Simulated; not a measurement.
## HgPd: a vibration from a frozen displacement

Level of theory: DFT PBEsol, scalar-relativistic, plane waves, PAW. The runs took a 420 eV cutoff, a Γ-centred 16×16×14 mesh and Gaussian smearing (0.15 eV). Spin–orbit coupling is left out, which matters for the heavy elements here. No spin polarisation. Energies are free energies at this smearing, counted from the undisturbed cell; pressure is positive in compression.

The undisturbed cell (as given, not relaxed at this level; it stands at 0.0 GPa, and it needn't be the usual structure):

```xyz
2
Lattice="3.0300 0.0000 0.0000 0.0000 3.0300 0.0000 0.0000 0.0000 3.6920" Properties=species:S:1:pos:R:3 pbc="T T T"
Hg    0.0000    0.0000    0.0000
Pd    1.5150    1.5150    1.8460
```

Every Hg atom is moved by x along the Cartesian unit vector (0.000, 1.000, 0.000); the cell and all other atoms stay fixed. The cell's volume is 33.89 Å³; the moved atoms weigh 200.592 u together and the others 106.420 u. Some rows repeat others by symmetry and weren't run.

```csv
x (Å),ΔE (meV/cell),total force on the moved atoms along the move (eV/Å),pressure (GPa)
-0.2000,83.45,0.8283,2.0168
-0.1750,64.00,0.7273,1.5579
-0.1500,47.09,0.6253,1.1581
-0.1250,32.74,0.5224,0.8184
-0.1000,20.98,0.4188,0.5395
-0.0750,11.81,0.3146,0.3220
-0.0500,5.25,0.2099,0.1663
-0.0250,1.31,0.1050,0.0728
0.0000,0.00,0.0000,0.0416
0.0250,1.31,-0.1050,0.0728
0.0500,5.25,-0.2099,0.1663
0.0750,11.81,-0.3146,0.3220
0.1000,20.98,-0.4188,0.5395
0.1250,32.74,-0.5224,0.8184
0.1500,47.09,-0.6253,1.1581
0.1750,64.00,-0.7273,1.5579
0.2000,83.45,-0.8283,2.0168
```

What frequency belongs to this motion?

The force constant is k = −dF/dx = 4.200 eV/Å², from the parabola through x = -0.0250, 0 and 0.0250. In every cell the moved atoms swing against the rest, so the mass is μ = m₁m₂/(m₁ + m₂) = 69.531 u, and ν̃ = 521.5 cm⁻¹ × √(|k|/μ) = 128 cm⁻¹. To first order in x, and within 1 %, the force on every atom lies along the move and, within each of the two groups, in proportion to the atom's mass, so this is itself a mode at the zone centre of this cell.

How far does the harmonic law reach?

At x = -0.200 Å, kx²/2 = 84.00 meV against the computed 83.45 meV (-0.7 %): the well is still close to harmonic there.

The pressure changes with x². What does that say about the frequency under compression?

With E = k(V)x²/2, k ∝ V^(−2γ) and x scaling with the cell as V^(1/3), P − P0 = −∂E/∂V = (2γ − 2/3) ΔE/V. At x = 0.0500 Å, V(P − P0) = 33.89 × 0.12471 / 160.2 eV = 26.38 meV and ΔE = 5.25 meV, so γ = 1/3 + V(P − P0)/(2ΔE) = 2.85. This is the Grüneisen parameter of the motion under uniform scaling of the cell: shrinking the cell evenly by 1 % in volume raises the frequency by about 2.85 %.

In a metal these slopes depend on the k mesh and the smearing.

Cost: 9 of the runs behind this (PBEsol single point; inputs of 2 atoms) needed 14 to 65 s of wall time each (median 46 s), on one thread of Arm Neoverse V1. Launch command: `dft run input.yaml --threads 1 --pin off --max-ram 2560MiB --backend cpu --events-out ev --progress --plain --runs-dir out`. The hosts were shared, so the times are rough. The program was a development build.
